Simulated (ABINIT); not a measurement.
Runs of ABINIT 10.8.3 (patched build) on TaN. The structure is cubic, space group Fm-3m (No. 225). Conventional cell: a = 4.423 Å, b = 4.423 Å, c = 4.423 Å, α = 90.00°, β = 90.00°, γ = 90.00°. Ta (site symmetry m-3m) has 6 N at 2.21 Å as nearest neighbours. Around N (site symmetry m-3m) lie 6 Ta at 2.21 Å. The cell comes from a database or a generator and needn't be the stable form of this composition.

```tsv
task	level	potentials or basis	k mesh	cutoff (eV)	fine-grid cutoff	most SCF steps	thinning of the exchange mesh (fockdownsampling)	mesh quality	gap on the mesh (eV)	pressure (GPa)
single point	PBEsol	JTH PAW PBE v2.0	10 × 10 × 10	844	1442.2 eV	-	-	not flagged	none	(b)
single point	LDA	JTH PAW PBE v2.0	10 × 10 × 10	844	1442.2 eV	-	-	not flagged	none	(c)
single point	RPBE	JTH PAW PBE v2.0	10 × 10 × 10	844	1442.2 eV	-	-	not flagged	none	2.9
single point	r2SCAN	JTH PAW PBE v2.0	10 × 10 × 10	844	1442.2 eV	-	-	not flagged	none	(a)
single point	HSE06	SPMS NC PBE v1.0	8 × 8 × 8	952	-	60	2 × 2 × 2	not flagged	none	-
single point	PW91	JTH PAW PBE v2.0	10 × 10 × 10	844	1442.2 eV	-	-	not flagged	none	-1.5
single point	SCAN	JTH PAW PBE v2.0	10 × 10 × 10	844	1442.2 eV	-	-	not flagged	none	-8.1
single point	AM05	JTH PAW PBE v2.0	10 × 10 × 10	844	1442.2 eV	-	-	not flagged	none	-12.3
single point	BLYP	JTH PAW PBE v2.0	10 × 10 × 10	844	1442.2 eV	-	-	not flagged	none	10.0
single point	WC	JTH PAW PBE v2.0	10 × 10 × 10	844	1442.2 eV	-	-	not flagged	none	-9.0
single point	revPBE	JTH PAW PBE v2.0	10 × 10 × 10	844	1442.2 eV	-	-	not flagged	none	1.7
```

Alike in all rows: no spin polarisation; cell as given; smearing fermi-dirac 0.05 eV.

Q: Estimate the missing entries.

A: (a) -3.9; (b) -10.5; (c) -16.8.

Caveats: the PAW data sets were made with another functional, which shifts forces and pressure a little (some runs); Libxc's HSE differs a little from that of other programs (some runs); the potentials were made for another functional, which shifts forces and pressure (some runs).

A k mesh can miss the band edges, and the runs leave out spin-orbit coupling on Ta.

A gap of «none» marks a metal or a gap under the smearing width.

Runs at the PBE level aren't shown here.

Run times: 11 timed runs behind this (inputs of 2 atoms) needed 32 s to 20 min of wall time each (median 38 s), on 1 to 4 threads or MPI ranks of Arm Neoverse V2. Of these: WC single point, 32 s on one thread; revPBE single point, 37 s on one thread; PBEsol single point, 37 s on one thread; PW91 single point, 39 s on one thread; SCAN single point, 2.3 min on one thread; HSE06 single point, 20 min on 4 MPI ranks. Launch command of the longest: `mpirun --bind-to none -np 4 abinit run.abi > log 2>&1`. The times give a sense of scale, and aren't a controlled comparison. The hosts were shared with other jobs, which can slow a run.
